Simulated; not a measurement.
## Fixed-spin-moment curve of MnNi$_{3}$

System: MnNi$_{3}$, an experimental structure (space group Pm-3m); the cell holds 4 atoms. Source: COD entry 1523338; it may be a high-temperature, high-pressure or metastable form.

```
CELL_PARAMETERS angstrom
3.59300 0.00000 0.00000
0.00000 3.59300 0.00000
0.00000 0.00000 3.59300
ATOMIC_POSITIONS crystal
Ni 0.00000 0.50000 0.50000
Ni 0.50000 0.00000 0.50000
Ni 0.50000 0.50000 0.00000
Mn 0.00000 0.00000 0.00000
```

Numbers behind element symbols give the atom's place in this list.

Computed with DFT, PBE, PAW, plane waves, scalar-relativistic.

```json
{"Plane-wave cutoff": "420 eV", "k-point mesh": "7×7×7 (Γ-centred)", "Occupations": "Gaussian smearing, 0.05 eV"}
```

Moments by site are taken inside atomic spheres; the rest lies between them.

The total moment of the cell is held fixed (separate Fermi levels for the two spins), shared at the start among the Ni, Mn atoms with one sign; no search for lower states follows. Energies are free energies per cell above the lowest run, the runs with a free moment included. Each row is one local solution, which need not be the lowest state at that M. The program warns that the SCF threshold is loose for stress, so pressures can be off by 0.1 GPa or more.

The run at M = 7.00 μB took 5.1 s on 2 threads of AMD EPYC (Zen 3), with other jobs on the host, peak memory 0.38 GiB.

| fixed M (μB/cell) | F − F(lowest) (meV/cell) | moments of Ni1 Ni2 Ni3 Mn4 (μB) | pressure (GPa) |
| --- | --- | --- | --- |
| 1.00 | 889 | -0.19 -0.19 -0.19 1.54 | -10.5 |
| 3.00 | 216 | -0.03 -0.03 -0.03 3.05 | -5.8 |
| 5.00 | 0 | 0.60 0.60 0.60 3.24 | -3.7 |
| 7.00 | 695 | 1.07 1.07 1.07 3.59 | 4.4 |
| 9.00 | 3153 | 1.44 1.44 1.44 4.00 | 18.1 |
| 11.00 | 7937 | 1.83 1.83 1.83 4.30 | 37.9 |
| 13.00 | 15086 | 2.22 2.22 2.22 4.58 | 65.7 |

The lowest fixed-moment run is the one at M = 5.00 μB (0 meV). With the constraint released: “parallel moments, free total moment [Ni1 2.00, Ni2 2.00, Ni3 2.00, Mn4 4.50 μB]” ends at 4.98 μB, 0 meV; “parallel moments scaled by 0.1, free total moment [Ni1 0.20, Ni2 0.20, Ni3 0.20, Mn4 0.45 μB]” ends at 4.98 μB, 0 meV. No free run was started from opposed moments.
